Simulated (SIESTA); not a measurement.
Runs of SIESTA 5.4.2 on TiMo. Symmetry: Cmmm, No. 65, orthorhombic system. Conventional cell: a = 3.187 Å, b = 4.721 Å, c = 4.251 Å, α = 90.00°, β = 90.00°, γ = 90.00°. Around Mo (site symmetry mmm) lie 4 Ti at 2.66 Å and 4 Mo at 2.85 Å. Ti (site symmetry mmm) is surrounded by 4 Mo at 2.66 Å and 4 Ti at 2.85 Å. The cell comes from a database or a generator and needn't be the stable form of this composition.

```tsv
task	level	potentials or basis	spin	cell	k mesh	mesh quality	gap on the mesh (eV)	pressure (GPa)	V0 of scaled cells (Å³/atom)	B0 (GPa)
single point	PBE	PseudoDojo 0.4 standard (PBE files), DZP (energy shift 0.003 Ry; two zetas on semicore shells)	off	as given	10 × 10 × 6	not flagged	none	1.1	-	-
equation of state	LDA	PseudoDojo 0.4 standard (LDA files), DZP (energy shift 0.003 Ry; two zetas on semicore shells)	off	as given	10 × 10 × 6	not flagged	-	-	15.13	(b)
equation of state	PBEsol	PseudoDojo 0.4 standard (PBEsol files), DZP (energy shift 0.003 Ry; two zetas on semicore shells)	off	as given	10 × 10 × 6	not flagged	-	-	15.54	191
equation of state	PBE	PseudoDojo 0.4 standard (PBE files), DZP (energy shift 0.003 Ry; two zetas on semicore shells)	off	as given	10 × 10 × 6	not flagged	-	-	16.08	(a)
band structure	PBEsol	PseudoDojo 0.4 standard (PBEsol files, fully relativistic), DZP (energy shift 0.003 Ry; two zetas on semicore shells)	non-collinear, zero start, SOC	as given	8 × 8 × 4	coarse	none	-5.3	-	-
single point	PBE	PseudoDojo 0.4 standard (PBE files), DZP (energy shift 0.003 Ry; two zetas on semicore shells)	off	atoms moved at random, drawn with an rms of 0.05 Å	10 × 10 × 6	not flagged	none	1.2	-	-
band structure	PBEsol	PseudoDojo 0.4 standard (PBEsol files), DZP (energy shift 0.003 Ry; two zetas on semicore shells)	off	as given	8 × 8 × 4	coarse	none	(c)	-	-
```

Alike in all rows: smearing fermi-dirac 0.05 eV; grid cutoff 800 Ry; energy shift 0.003 Ry.

Problem. Fill in the values left out.

Solution. (a) 179; (b) 201; (c) -5.4.

Caveats: some runs use coarse meshes; the basis of atomic orbitals isn't converged, which shifts pressures, moduli and gaps; the cell was scaled at fixed shape and fractional positions, which overstates the stiffness of a crystal with free parameters, most of all of layers and chains (some runs).

A k mesh can miss the band edges, and rows without SOC leave out spin-orbit coupling on Mo.

A gap of «none» marks a metal or a gap under the smearing width.

Wall-clock times with 2 atoms in the input: PBEsol band structure, 1.7 min; PBE single point (2 runs), 2.1 to 2.2 min each; PBEsol band structure with spin-orbit coupling, 5.7 min; LDA equation of state, 12 min; PBEsol equation of state, 12 min; PBE equation of state, 14 min. They ran on one thread of Arm Neoverse V1 or Arm Neoverse V2. This isn't a like-for-like benchmark. The hosts were shared with other jobs.
